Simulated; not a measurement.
Several inputs for TlF3

Cell: a COD entry, taken as it stands.

Space group Pnma (No. 62); a = 5.8250, b = 7.0240, c = 4.8510 Å.

```
site  Wyckoff  site symmetry       x       y       z
  Tl       4c            .m.  0.3694  0.2500  0.0399
  F5       4c            .m.  0.5380  0.2500  0.6240
  F9       8d              1  0.1690  0.0740  0.3370
```

One atom of each set is listed.

Reference run. Level of theory: DFT, PBE, plane waves and PAW, scalar-relativistic, 420 eV cutoff, Γ-centred 4×3×4 k-points, Fermi–Dirac smearing 0.02 eV.

It gives V_zz (10²¹ V/m²) Tl -18.99 (η 0.28), F5 14.85 (η 0.54), among others. Each of these runs changes the input as listed (caps on SCF iterations aside):

A. scf.eigensolver.kind: not typed → davidson; basis.precision: not typed → f64
B. basis.ecutwfc: not typed → 25.7 Ry

Q: How does each run end, and how far do the gradients move?

A: 

| run | Tl V_zz (η) | F5 V_zz (η) | largest change of a gradient tensor, all atoms | note |
| --- | --- | --- | --- | --- |
| A | -18.99 (0.28) | 14.85 (0.54) | 0.00 | converged |
| B | -18.90 (0.28) | 14.62 (0.53) | 0.23 | converged; cutoff below the recommended one |

Run B moves them most, on F5 (V_zz from 14.85 to 14.62); against its own size the tensor moves most on F9 among sites above 0.3 (by 0.18, V_zz from -11.17 to -10.99).

On the reference run: At this cell the PBE pressure is 9 GPa, so with PBE the cell would grow if it were relaxed. The largest force is 0.8 eV/Å, so the atoms aren't at the calculated equilibrium and relaxing them would move these values. Spin–orbit coupling is left out, which by the program's warning shifts gradients at and beside Tl by some per cent, and by up to a factor of two.

Cost: 3 timed runs behind this (inputs of 16 atoms) needed 8.9 to 14 s of wall time each, on one thread of AMD EPYC 9R45 (Zen 5). Launch command: `dft run input.yaml --threads 1 --pin off --max-ram 2560MiB --backend cpu --events-out ev --progress --plain --runs-dir out`. The hosts were shared, so the times are rough. The program was a development build.
